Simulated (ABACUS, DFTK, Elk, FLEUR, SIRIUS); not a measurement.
## SrO: energy against volume and a worked fit

```xyz
2
Lattice="0.0000 2.5663 2.5663 2.5663 0.0000 2.5663 2.5663 2.5663 0.0000" Properties=species:S:1:pos:R:3 pbc="T T T"
Sr    2.5663    2.5663    2.5663
O     0.0000    0.0000    0.0000
```

The cell was scaled at fixed shape and fractions and run with SIRIUS, all-electron FP-LAPW, apw+lo standard; PBEsol, k mesh 9 × 9 × 9 on the cell of 2 atoms, fermi-dirac occupations of 0.05 eV, no spin polarisation, no spin-orbit coupling. Energies are those that the program minimises, any entropy of the smearing included.

| V (Å³/atom) | energy over the lowest row (meV/atom) |
| --- | --- |
| 15.8873 | 15.888 |
| 16.2253 | 5.836 |
| 16.5634 | 0.911 |
| 16.9014 | 0.000 |
| 17.2394 | ? |
| 17.5774 | 9.581 |
| 17.9155 | 19.358 |

Question: Fit the third-order Birch-Murnaghan form, give V0, B0 and B′, and predict the energy left open.

Answer: With y = (V0/V)^(2/3), E = E0 + (9 V0 B0/16) [(y - 1)³ B′ + (y - 1)² (6 - 4y)]. Least squares through the rows shown give V0 = 16.7991 Å³/atom, E0 = -0.180 meV, B0 = 94.25 GPa (1 eV/Å³ = 160.218 GPa) and B′ = 4.20, with a largest miss of 0.106 meV, so B0 and B′ are loose. At V = 17.2394 the form with these constants gives 3.065 meV; the run gave 3.075 meV an atom. Other set-ups at this level, from all their volumes (Å³/atom, GPa): ABACUS, PseudoDojo NC SR 0.4.1 PBEsol standard, plane waves: V0 16.768, B0 94.05; DFTK, PseudoDojo SR PBEsol 0.4.1 standard (PBEsol): V0 16.769, B0 94.04; Elk, all-electron APW+lo, large basis: V0 16.795, B0 93.65; FLEUR, all-electron, FLAPW: V0 16.800, B0 93.83. Measured volume: 17.18 Å³/atom at 298.15 K (a printed reference work), so the fit lies -2.2 % from it. The runs are for a static lattice.

Wall times with 2 atoms in the input, where recorded: PBEsol single point in Elk, 1.9 min on 4 threads, on Intel Xeon 6975P-C (Granite Rapids) or Intel Xeon Platinum 8259CL (Skylake/Cascade Lake). Each time covers all that its run computed. The hosts were shared, so the times are rough.
